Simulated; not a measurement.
# How fast does N move in C?

Method: DFT PBE+D3(BJ), scalar-relativistic, plane waves, PAW. (420 eV cutoff, 4×4×4 k-mesh, Gaussian smearing of 0.10 eV, no spin polarisation)

Host crystal, relaxed:

```
CELL_PARAMETERS angstrom
2.46474 0.00000 0.00000
-1.23237 2.13453 0.00000
0.00000 0.00000 3.56743
ATOMIC_POSITIONS crystal
C 0.33333 0.66667 0.00000
C 0.66667 0.33333 0.00000
```

In a supercell of 32 host sites, N trades places with a neighbouring C vacancy, moving 1.66 Å. Climbing-image nudged elastic band at fixed cell; the order of the saddle wasn't checked, and the small cell leaves errors of about a tenth of an eV.

A cell with an odd number of electrons and no spin polarisation is a metal by construction and may be lower with spin.

| image | path (Å) | E − E(0) (eV) |
| --- | --- | --- |
| 0 | 0.00 | 0.000 |
| 1 | 0.38 | 0.619 |
| 2 | 0.75 | 2.997 |
| 3 | 1.13 | 4.391 |
| 4 | 1.51 | 2.997 |
| 5 | 1.88 | 0.619 |
| 6 | 2.26 | 0.000 |

**Question.** What are the barriers forward and back, and what attempt frequency does the shape suggest?

**Answer.** Forward 4.39 eV, back 4.39 eV, the ends being level. For a sinusoidal profile E_b sin²(πx/l), with the N atom alone moving, ν = (1/l)√(E_b/2m) = 2.3×10¹³ s⁻¹, within an order of magnitude of the customary 10¹³ s⁻¹; a true prefactor needs the vibrations at the minimum and at the saddle.

**Question.** With ν = 10¹³ s⁻¹, how often does the exchange happen at 300, 600 and 1000 K once atom and vacancy are neighbours, taking the host as solid throughout? Does that give the diffusivity?

**Answer.** k = ν exp(−E_b/k_BT):
```json
{"T (K)": "300", "k (1/s)": "1.7×10⁻⁶¹", "wait (s)": "5.8×10⁶⁰"}
{"T (K)": "600", "k (1/s)": "1.3×10⁻²⁴", "wait (s)": "7.6×10²³"}
{"T (K)": "1000", "k (1/s)": "7.4×10⁻¹⁰", "wait (s)": "1.3×10⁹"}
```

No. The atom can jump only when a vacancy is beside it, so where vacancies are thermal the activation energy of diffusion adds the vacancy's formation energy less any binding to N; where doping, quenching or off-stoichiometry fixes their number, it doesn't. And repeated exchanges only swap the two back and forth: N gets on when the vacancy moves round it by other jumps, which the correlation factor counts. An error of 0.1 eV in the barrier changes k by a factor of 48 at 300 K and 3.2 at 1000 K.

A run of the PBE+D3(BJ) path search behind this (31 atoms in its input) took 9.1 min (wall time) on 4 threads of AMD EPYC 9R45 (Zen 5), with a peak memory of 4.2 GiB. The command was `dft run input.yaml --threads 4 --pin off --max-ram 8192MiB --backend cpu --events-out ev --progress --plain --runs-dir out`. The machine was shared, and the program was a development build.
